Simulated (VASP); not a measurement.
# AgI: convergence, relaxation of the atoms

AgI, P1 (no. 1), 4 atoms in the cell. RSCAN; PAW potentials I, Ag (PBE set). VASP 6.6.1.

Wanted: energy within 2 meV/atom; shortest distances from each atom, periodic images included within 0.005 Å.

What the run is for: geometry.

Caution: the series after EDIFF ran at its loose choice, so their scatter is partly unfinished convergence.

POSCAR:
```
AgI
1.0
    4.5900000000      0.0000000000      0.0000000000
   -2.2950000000      3.9750566034      0.0000000000
    0.0000000000      0.0000000000      7.5200000000
I Ag
2 2
Direct
    0.3223660000      0.6544240000      0.5005780000
    0.6876290000      0.3036710000      0.0061610000
    0.3405600000      0.6643090000      0.1450500000
    0.6572140000      0.3413280000      0.6194920000
```

The series start from Plane-wave cutoff (eV): 320; k-point mesh: 4 × 4 × 2; Ionic threshold (EDIFFG): -0.01; Electronic threshold (eV): 1e-6; Precision mode (PREC): Accurate; Relaxation algorithm: IBRION=2; Electronic steps between moves: NELMIN=4 ALGO=Normal. Each series keeps the choices made before it, and each single choice may use up half of a tolerance.

## Plane-wave cutoff (eV)

| Plane-wave cutoff (eV) | Energy less reference (meV/atom) | Shortest distances from each atom, periodic images included, largest deviation (Å) |
|---|---|---|
| 220 | 37.6 | 0.0007 |
| 250 | -1.1 | 0.0006 |
| 290 | -6.1 | 0.0003 |
| 320 | -3.9 | 0.0003 |
| 400 | 0.2 | 0.0001 |
| 500 (reference) | 0.0 | 0.0000 |

Chosen: 400, the loosest value from which every tighter one stays within half of the tolerance.

## k-point mesh

| k-point mesh | Energy less reference (meV/atom) | Shortest distances from each atom, periodic images included, largest deviation (Å) |
|---|---|---|
| 2 × 2 × 1 | 123.5 | 0.0263 |
| 3 × 3 × 2 | 22.1 | 0.0080 |
| 4 × 4 × 2 | 3.7 | 0.0036 |
| 5 × 5 × 3 | 0.6 | 0.0009 |
| 6 × 6 × 3 (reference) | 0.0 | 0.0000 |

Chosen: 5 × 5 × 3.

## Ionic threshold (EDIFFG)

| Ionic threshold (EDIFFG) | Energy less reference (meV/atom) | Shortest distances from each atom, periodic images included, largest deviation (Å) |
|---|---|---|
| -0.1 | 0.7 | 0.0272 |
| -0.05 | 0.3 | 0.0149 |
| -0.02 | 0.2 | 0.0100 |
| -0.01 | 0.2 | 0.0074 |
| -0.005 | 0.0 | 0.0008 |
| -0.002 (reference) | 0.0 | 0.0000 |

Chosen: -0.005.

## Electronic threshold (eV)

| Electronic threshold (eV) | Energy less reference (meV/atom) | Shortest distances from each atom, periodic images included, largest deviation (Å) |
|---|---|---|
| 0.0001 | 0.0 | 0.0015 |
| 1e-5 | 0.0 | 0.0009 |
| 1e-6 | 0.0 | 0.0017 |
| 1e-7 (reference) | 0.0 | 0.0000 |

Chosen: 0.0001.

## Precision mode (PREC)

| Precision mode (PREC) | Energy less reference (meV/atom) | Shortest distances from each atom, periodic images included, largest deviation (Å) | Time (s) |
|---|---|---|---|
| Normal | 0.1 | 0.0027 | 331 |
| Accurate (reference) | 0.0 | 0.0000 | 438 |

Chosen: Accurate; the one before it in the list is off by more than half of the tolerance.

## Relaxation algorithm

| Relaxation algorithm | Energy less reference (meV/atom) | Shortest distances from each atom, periodic images included, largest deviation (Å) |
|---|---|---|
| IBRION=2 | 0.0 | 0.0000 |
| IBRION=2 POTIM=0.2 | 0.0 | 0.0029 |
| IBRION=2 POTIM=0.8 | 0.0 | 0.0029 |
| IBRION=1 | 0.3 | 0.0094 |
| IBRION=1 POTIM=0.2 | 0.3 | 0.0099 |
| IBRION=1 POTIM=0.3 NFREE=9 | 0.4 | 0.0106 |
| IBRION=3 POTIM=0.2 SMASS=0.4 | 0.1 | 0.0067 |
| IBRION=3 POTIM=0.3 | 0.0 | 0.0039 |

Chosen: IBRION=2.

## Electronic steps between moves

| Electronic steps between moves | Energy less reference (meV/atom) | Shortest distances from each atom, periodic images included, largest deviation (Å) | Time (s) |
|---|---|---|---|
| NELMIN=4 ALGO=Normal | 0.0 | 0.0000 | 438 |
| ALGO=Normal | 0.1 | 0.0059 | 350 |
| NELMIN=4 MAXMIX=40 ALGO=Normal | 0.0 | 0.0019 | 391 |
| NELMIN=4 ALGO=Fast | 0.1 | 0.0067 | 507 |
| NELMIN=4 MAXMIX=40 ALGO=Fast | 0.2 | 0.0082 | 284 |

Chosen: NELMIN=4 ALGO=Normal.

## All choices together

| Input | Energy less reference (meV/atom) | Shortest distances from each atom, periodic images included, largest deviation (Å) | Time (s) |
|---|---|---|---|
| the program's defaults (naive) | 5.8 | 0.0134 | 13 |
| chosen settings | 0.8 | 0.0014 | 438 |
| reference settings throughout | 0.0 | 0.0000 | 784 |

The tolerance is met.

## The input

INCAR:
```
METAGGA = RSCAN
ISMEAR = 0
SIGMA = 0.03
LWAVE = False
LCHARG = False
ISIF = 2
NSW = 120
PREC = Accurate
LASPH = True
LREAL = False
ALGO = Normal
EDIFF = 1E-4
NELM = 120
GGA_COMPAT = False
IBRION = 2
EDIFFG = -0.005
NELMIN = 4
ENCUT = 400
EFERMI = MIDGAP
LMIXTAU = True
KPAR = 8
```

KPOINTS:
```
Automatic mesh
0
Gamma
  5 5 3
  0 0 0
```

Commands:
```
cat potpaw_PBE.64/I/POTCAR potpaw_PBE.64/Ag/POTCAR > POTCAR
mpirun -np 8 vasp_std > vasp.out
```

The chosen input took VASP 6.6.1 438 s on 8 cores (Intel Xeon 6975P-C (Granite Rapids)), a shared host.

## An input that fails: too few ionic steps

It ends without the result that was asked for.

Changes against the starting input:
```
- NSW = 120
- NELM = 120
+ NSW = 2
+ NELM = 51
```
